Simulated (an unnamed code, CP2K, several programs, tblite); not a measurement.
Energy against volume for Sr2ZnWO6 (started from an entry of an open crystallographic database), at fixed shape and fractional coordinates, computed by several methods (PBE and r2SCAN, where shown, with plane waves in the unnamed code); the cell shown is that of r2SCAN. With free coordinates or axes held, a curve is too stiff, and on another method's shape its minimum isn't the method's own volume. Space group Fm-3m (No. 225), cubic; conventional cell a = 7.944 Å, 12.53 Å³ an atom. Sr has 12 O at 2.81 Å; Zn has 6 O at 2.06 Å; W has 6 O at 1.91 Å; O has 1 W at 1.91 Å and 1 Zn at 2.06 Å and 4 Sr at 2.81 Å. Calculated for a static, non-magnetic cell. Energies count from each curve's lowest point; fits are third-order Birch-Murnaghan.

```
CELL_PARAMETERS angstrom
0.00000 3.97199 3.97199
3.97199 0.00000 3.97199
3.97199 3.97199 0.00000
ATOMIC_POSITIONS crystal
Sr 0.25000 0.25000 0.25000
Sr 0.75000 0.75000 0.75000
Zn 0.50000 0.50000 0.50000
W 0.00000 0.00000 0.00000
O 0.75939 0.24061 0.24061
O 0.24061 0.75939 0.24061
O 0.24061 0.75939 0.75939
O 0.75939 0.24061 0.75939
O 0.24061 0.24061 0.75939
O 0.75939 0.75939 0.24061
```

GFN2-xTB (tblite), on the shape of the cell shown, as a cluster of 40 atoms at the zone centre:

| V (Å³/atom) | E (meV/atom) |
| --- | --- |
| 11.029 | 0.00 |
| 11.781 | 13.49 |
| 12.533 | 43.16 |
| 13.285 | 92.08 |
| 14.037 | 155.12 |

This method gives a far smaller gap than DFT in a full basis, or none.
The lowest point is an end point, so the minimum isn't bracketed.

PBE/SZV (CP2K), on the shape of the cell shown:
```csv
V (Å³/atom),E (meV/atom)
11.029,412.44
11.781,196.26
12.533,69.80
13.285,11.56
14.037,0.00
```
The lowest point is an end point, so the minimum isn't bracketed.

GFN1-xTB (tblite), on the shape of the cell shown:

| V (Å³/atom) | E (meV/atom) |
| --- | --- |
| 11.029 | 0.00 |
| 11.781 | 445.31 |
| 12.533 | 841.35 |
| 13.285 | 1196.70 |
| 14.037 | 1518.34 |

The lowest point is an end point, so the minimum isn't bracketed.

r2SCAN, on the shape of its own relaxed cell:
```csv
V (Å³/atom),E (meV/atom)
11.781,29.51
12.157,6.99
12.533,0.00
12.909,6.22
13.285,23.66
```
V₀ = 12.53 Å³ an atom and B₀ = 187 GPa.

light PBE (260 eV, its own mesh), on the shape of the cell shown:
```csv
V (Å³/atom),E (meV/atom)
11.530,96.83
12.032,0.00
12.533,3.76
13.034,65.69
13.536,23.28
14.037,44.20
```
The points scatter about a smooth fit, as a low cutoff and a light mesh can make them, so no fit is quoted.

Spin-orbit coupling is left out, which matters wherever the heavy atoms make up the band edges.

Wall time of the runs, where recorded: PBE single point in the unnamed code (6 runs, 10 atoms), 0.41 to 0.68 s each on 2 threads; r2SCAN single point in the unnamed code (5 runs, 10 atoms), 4 to 4.8 s each on 2 threads. They ran on Intel Xeon 6975P-C (Granite Rapids). Each time covers all that its run computed. The hosts were shared, and the unnamed code was a development build.
